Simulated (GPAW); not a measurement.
Runs of GPAW 26.7.0 on CdS (Hawleyite). Symmetry: F-43m, No. 216, cubic system. The conventional cell has a = 5.833 Å, b = 5.833 Å, c = 5.833 Å, α = 90.00°, β = 90.00°, γ = 90.00°. Cd (site symmetry -43m) has 4 S at 2.53 Å as nearest neighbours. S (site symmetry -43m) is surrounded by 4 Cd at 2.53 Å. 

| task | level | potentials or basis | cell | smearing | band path | band points | optimizer | fmax | max steps | gap on the mesh (eV) | pressure (GPa) | relaxed volume (Å³/atom) |
| --- | --- | --- | --- | --- | --- | --- | --- | --- | --- | --- | --- | --- |
| single point | PBE | GPAW PAW data sets (gpaw-data 1.2.1), pw | as given | gaussian 0.03 eV | - | - | - | - | - | 1.13 | 2.6 | - |
| band structure | r2SCAN | GPAW PAW data sets (gpaw-data 1.2.1), pw | as given | fermi-dirac 0.05 eV | GXWKGLUWLK,UX | 60 | - | - | - | (b) | (c) | - |
| relaxation of cell and atoms | PBEsol+D3(BJ) | PAW data sets generated in the run's folder for this functional, pw | relaxed | fermi-dirac 0.05 eV | - | - | BFGS | 0.02 eV/Å | 40 | 1.06 | 0.1 | (a) |
| single point | PBE | GPAW PAW data sets (gpaw-data 1.2.1), pw | as given | gaussian 0.028 eV | - | - | - | - | - | 1.13 | 2.6 | - |
| single point | PBE | GPAW PAW data sets (gpaw-data 1.2.1), pw | as given | gaussian 0.013 eV | - | - | - | - | - | 1.13 | 2.6 | - |
| single point | PBE | GPAW PAW data sets (gpaw-data 1.2.1), pw | as given | gaussian 0.014 eV | - | - | - | - | - | 1.13 | 2.6 | - |
| single point | PBE | GPAW PAW data sets (gpaw-data 1.2.1), pw | as given | gaussian 0.024 eV | - | - | - | - | - | 1.13 | 2.6 | - |
| single point | PBE | GPAW PAW data sets (gpaw-data 1.2.1), pw | as given | gaussian 0.018 eV | - | - | - | - | - | 1.13 | 2.6 | - |
| single point | PBE | GPAW PAW data sets (gpaw-data 1.2.1), pw | as given | gaussian 0.1 eV | - | - | - | - | - | 1.13 | 2.6 | - |
| relaxation of cell and atoms | RPBE+D4 | the program's PAW data sets (release 1.2.1) made for this functional, pw | relaxed | fermi-dirac 0.05 eV | - | - | BFGS | 0.05 eV/Å | 60 | 1.31 | 0.3 | 24.84 |
| relaxation of cell and atoms | revPBE+D4 | the program's PAW data sets (release 1.2.1) made for this functional, pw | relaxed | fermi-dirac 0.05 eV | - | - | LBFGS | 0.05 eV/Å | 60 | 1.26 | 0.1 | - |
| relaxation of cell and atoms | BLYP+D3(BJ) | PAW data sets generated in the run's folder for this functional, pw | relaxed to 5 GPa | fermi-dirac 0.05 eV | - | - | LBFGS | 0.02 eV/Å | 60 | 1.21 | 5.0 | - |

Alike in all rows: no spin polarisation; k mesh 8 × 8 × 8; cutoff (eV) 600.

Task: Fill in the values left out.

Result: (a) 23.89; (b) 1.56; (c) 1.4.

Caveats: the real-space grid changes only in steps as the cell moves (some runs); the PAW data sets were made with another functional, which shifts forces and pressure a little (some runs); the relaxation stopped at its first step, so nothing moved (some runs).

A k mesh can miss the band edges, and the runs leave out spin-orbit coupling on Cd.

Wall time of the runs with 2 atoms in the input: PBE single point (7 runs), 17 s each; revPBE+D4 cell relaxation, 20 s; PBEsol+D3(BJ) cell relaxation, 50 s; RPBE+D4 cell relaxation, 61 s; BLYP+D3(BJ) cell relaxation, 62 s; r2SCAN band structure, 2.7 min. They ran on one thread of Arm Neoverse V1. Each time covers all that its run computed. The hosts were shared, so the times are rough.
